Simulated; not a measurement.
# Cu2O (Cuprite) (Pn-3m): a series of runs, part 2 of 2

Earlier steps stand in the parts before.

### Step 5. Single point, PBE, 12.37 Å³/atom (volume scaled by 0.96)

File input.yaml:

```yaml
crystal:
  lattice:
    - [4.2024253747, 0.0, 0.0]
    - [0.0, 4.2024253747, 0.0]
    - [0.0, 0.0, 4.2024253747]
  atoms:
    - { symbol: Cu, position: [0.75, 0.25, 0.75] }
    - { symbol: Cu, position: [0.75, 0.75, 0.25] }
    - { symbol: Cu, position: [0.25, 0.75, 0.75] }
    - { symbol: Cu, position: [0.25, 0.25, 0.25] }
    - { symbol: O, position: [0.5, 0.5, 0.5] }
    - { symbol: O, position: [0.0, 0.0, 0.0] }
hamiltonian:
  xc: pbe
  pseudopotentials: { kind: nc, source: spms }
kpoints:
  mp_grid: { grid: [6, 6, 6] }
scf:
  occupations: { method: fermi_dirac, width: 0.05 }
output:
  forces: true
  stress: true
  eigenvalues: true
```

Run with:

```bash
$ dft run input.yaml --threads 2 --pin off --max-ram 5120MiB --backend cpu --events-out ev --progress --plain --runs-dir out
```

Run time: 5.2 s. Hardware: 2 threads of Arm Neoverse V2, shared host; peak memory 0.52 GiB.

Results (log left out):

| Quantity | Value |
| --- | --- |
| Free energy | -20770.3698 eV |
| Pressure | 9.4 GPa |
| Band gap on the k mesh | 0.57 eV, direct |

### Step 6. Single point, PBE, 12.63 Å³/atom (volume scaled by 0.98)

Edit input.yaml of step 5 so:

```diff
@@ -2,5 +2,5 @@
   lattice:
-    - [4.2024253747, 0.0, 0.0]
-    - [0.0, 4.2024253747, 0.0]
-    - [0.0, 0.0, 4.2024253747]
+    - [4.2314085345, 0.0, 0.0]
+    - [0.0, 4.2314085345, 0.0]
+    - [0.0, 0.0, 4.2314085345]
   atoms:
```

Potentials or basis: SPMS NC.

Run with:

```bash
$ dft run input.yaml --threads 2 --pin off --max-ram 5120MiB --backend cpu --events-out ev --progress --plain --runs-dir out
```

Wall time 5.3 s (2 threads of Arm Neoverse V2, shared host); peak memory 0.53 GiB.

It converged, with:

```yaml
Free_energy: -20770.4455 eV
Pressure: 6.3 GPa
Band_gap_on_the_k_mesh: 0.52 eV, direct
```

### Step 7. Single point, PBE, 12.88 Å³/atom

Edit input.yaml of step 6 so:

```diff
@@ -2,5 +2,5 @@
   lattice:
-    - [4.2314085345, 0.0, 0.0]
-    - [0.0, 4.2314085345, 0.0]
-    - [0.0, 0.0, 4.2314085345]
+    - [4.26, 0.0, 0.0]
+    - [0.0, 4.26, 0.0]
+    - [0.0, 0.0, 4.26]
   atoms:
@@ -23 +23,5 @@
   eigenvalues: true
+  write_density: true
+  write_potential: true
+  elf: true
+  volumetric_format: npy
```

Run with:

```bash
$ dft run input.yaml --threads 2 --pin off --max-ram 5120MiB --backend cpu --events-out ev --progress --plain --runs-dir out
```

Wall time 7.7 s (2 threads of Arm Neoverse V2, shared host); peak memory 0.53 GiB.

Results (log left out):

```yaml
Free_energy: -20770.4931 eV
Pressure: 3.6 GPa
Band_gap_on_the_k_mesh: 0.47 eV, direct
```

### Step 8. Single point, PBE, 13.14 Å³/atom (volume scaled by 1.02)

Edit input.yaml of step 7 so:

```diff
@@ -2,5 +2,5 @@
   lattice:
-    - [4.26, 0.0, 0.0]
-    - [0.0, 4.26, 0.0]
-    - [0.0, 0.0, 4.26]
+    - [4.2882127427, 0.0, 0.0]
+    - [0.0, 4.2882127427, 0.0]
+    - [0.0, 0.0, 4.2882127427]
   atoms:
@@ -23,5 +23 @@
   eigenvalues: true
-  write_density: true
-  write_potential: true
-  elf: true
-  volumetric_format: npy
```

Run with:

```bash
$ dft run input.yaml --threads 2 --pin off --max-ram 5120MiB --backend cpu --events-out ev --progress --plain --runs-dir out
```

It took 5.4 s on 2 threads of Arm Neoverse V2, shared host; peak memory 0.53 GiB.

The run converged. Its results:

```
Free energy            : -20770.5157 eV
Pressure               : 1.1 GPa
Band gap on the k mesh : 0.43 eV, direct
```

### Step 9. Single point, PBE, 13.40 Å³/atom (volume scaled by 1.04)

Edit input.yaml of step 8 so:

```diff
@@ -2,5 +2,5 @@
   lattice:
-    - [4.2882127427, 0.0, 0.0]
-    - [0.0, 4.2882127427, 0.0]
-    - [0.0, 0.0, 4.2882127427]
+    - [4.3160590603, 0.0, 0.0]
+    - [0.0, 4.3160590603, 0.0]
+    - [0.0, 0.0, 4.3160590603]
   atoms:
@@ -23 +23,5 @@
   eigenvalues: true
+  write_density: true
+  write_potential: true
+  elf: true
+  volumetric_format: npy
```

Potentials or basis: SPMS NC.

Run with:

```bash
$ dft run input.yaml --threads 2 --pin off --max-ram 5120MiB --backend cpu --events-out ev --progress --plain --runs-dir out
```

Wall time 7.9 s (2 threads of Arm Neoverse V2, shared host); peak memory 0.54 GiB.

The run converged. Its results:

* Free energy: -20770.5159 eV
* Pressure: -1.0 GPa
* Band gap on the k mesh: 0.39 eV, direct

### Step 10. Single point, PBE, 13.66 Å³/atom (volume scaled by 1.06)

Edit input.yaml of step 9 so:

```diff
@@ -2,5 +2,5 @@
   lattice:
-    - [4.3160590603, 0.0, 0.0]
-    - [0.0, 4.3160590603, 0.0]
-    - [0.0, 0.0, 4.3160590603]
+    - [4.3435506235, 0.0, 0.0]
+    - [0.0, 4.3435506235, 0.0]
+    - [0.0, 0.0, 4.3435506235]
   atoms:
```

Run with:

```bash
$ dft run input.yaml --threads 2 --pin off --max-ram 5120MiB --backend cpu --events-out ev --progress --plain --runs-dir out
```

Wall time 8 s (2 threads of Arm Neoverse V2, shared host); peak memory 0.55 GiB.

Results (log left out):

```
Free energy            : -20770.4963 eV
Pressure               : -3.0 GPa
Band gap on the k mesh : 0.35 eV, direct
```

### Step 11. Equation of state, PBE

No new run: the results of the series are fitted here.

Results:

```yaml
Equilibrium_volume: 13.27 Å³/atom
Bulk_modulus: 113 GPa
Pressure_derivative_of_the_bulk_modulus: 4.8
```

Energy against volume, from the lowest point:
```csv
volume (Å³/atom),energy (meV/atom)
12.112,42.18
12.369,24.36
12.627,11.75
12.885,3.81
13.142,0.04
13.400,0.00
13.658,3.28
```

Caveat: the run has no spin polarisation. PBE usually gives volumes a little too large and moduli too small.

### Step 12. The runs side by side

```tsv
task	level	potentials or basis	U	cutoff (eV)	points for each segment of the path	hubbard projectors	double counting	gap on the mesh (eV)	pressure (GPa)
band structure	LDA+U	built-in PAW	Cu d U = 7 eV	420	14	ortho-atomic (the default)	fll (the default)	0.99	-3.6
band structure	PBE	built-in PAW earlier set	-	1050	14	-	-	0.54	3.2
equation of state	PBE	SPMS NC	-	1034	-	-	-	-	-
```

Alike in all rows: no spin polarisation; cell as given; k mesh 6 × 6 × 6; smearing fermi-dirac 0.05 eV.

Caveats: the PAW data sets come from PBE, with cores solved anew for the run's functional, which leaves a small shift of forces and pressure (some runs); the run has no spin polarisation (some runs).

Absolute energies hang on the potentials; compare differences alone.

### Step 13. Comparison with measurements

Step 2. Measured gap of Cu2O: 2.17 eV (direct; quoted in “Importance of surface oxygen vacancies for ultrafast hot carrier relaxation and transport in Cu2O”, 2021, arxiv:2103.03167). This calculation gives 0.99 eV (-1.18 eV). So large a miss can be the level of theory's own, or it may mean another phase, state or a wrong row. The value is that of LDA+U, without temperature or zero-point motion.

Step 3. A measured gap of Cu2O is 2.17 eV (direct; quoted in “Importance of surface oxygen vacancies for ultrafast hot carrier relaxation and transport in Cu2O”, 2021, arxiv:2103.03167); the calculated 0.54 eV misses it by -1.63 eV. So large a miss can be the level of theory's own, or it may mean another phase, state or a wrong row. The value is that of PBE, without temperature or zero-point motion. Semilocal functionals fall short of measured gaps as a rule.

Step 11. Against the measured bulk modulus of Cu2O, 112 GPa (quoted in “Phonons, Nature of Bonding and Their Relation to Anomalous Thermal Expansion Behavior of M2O (M=Au, Ag, Cu)”, 2013, arxiv:1311.4701), the calculated 113 GPa is off by +0.5 %. The fit is for a static lattice scaled at fixed shape and fixed fractional positions.
